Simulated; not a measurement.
# NiPt: the effect of functional

NiPt:

```
Pt Ni
1.0
     1.36256    0.78668    4.25766
    -1.36256    0.78668    4.25766
     0.00000   -1.57335    4.25766
Pt Ni
1 1
Cartesian
  0.0000 0.0000 6.3865
  0.0000 0.0000 0.0000
```

The cell comes from a database or a generator and needn't be the stable form of this composition.

The cell isn't the ideal one: volume scaled by 1.02.

Alike in all runs:

| Quantity | Value |
| --- | --- |
| Program | unnamed code |
| Task | single point |
| Potentials or basis | built-in PAW |
| k mesh | 11 × 11 × 11 |
| Occupations | fermi-dirac, width 0.05 eV |
| Spin | collinear spin, ferromagnetic start |
| Starting moments | [0.0, 1.0] μB |

| functional | cutoff | pressure (GPa) | moment (μB) |
| --- | --- | --- | --- |
| LDA | 420 eV (not typed: the program's choice for these potentials) | -17.1 | 1.01 |
| PBEsol | 420 eV (not typed: the program's choice for these potentials) | -11.3 | 1.04 |
| r2SCAN | 500 eV (not typed: the program's choice for these potentials) | ? | ? |

Problem. What does the run with functional r2SCAN give?

Solution. Pressure -4.8 GPa; moment 1.12 μB.

Caveats: the PAW data sets come from PBE, with cores solved anew for the run's functional, which leaves a small shift of forces and pressure; the magnetic or orbital state may not be the lowest (some runs).

Wall time of the runs with 2 atoms in the input: PBEsol single point, 12 s; LDA single point, 19 s; r2SCAN single point, 36 s. They ran on one thread of Intel Xeon at 2.3 GHz. Launch command: `dft run input.yaml --threads 1 --pin off --max-ram 3584MiB --backend cpu --events-out ev --progress --plain --runs-dir out`. This isn't a like-for-like benchmark. The hosts were shared, so the times are rough. The program was a development build.
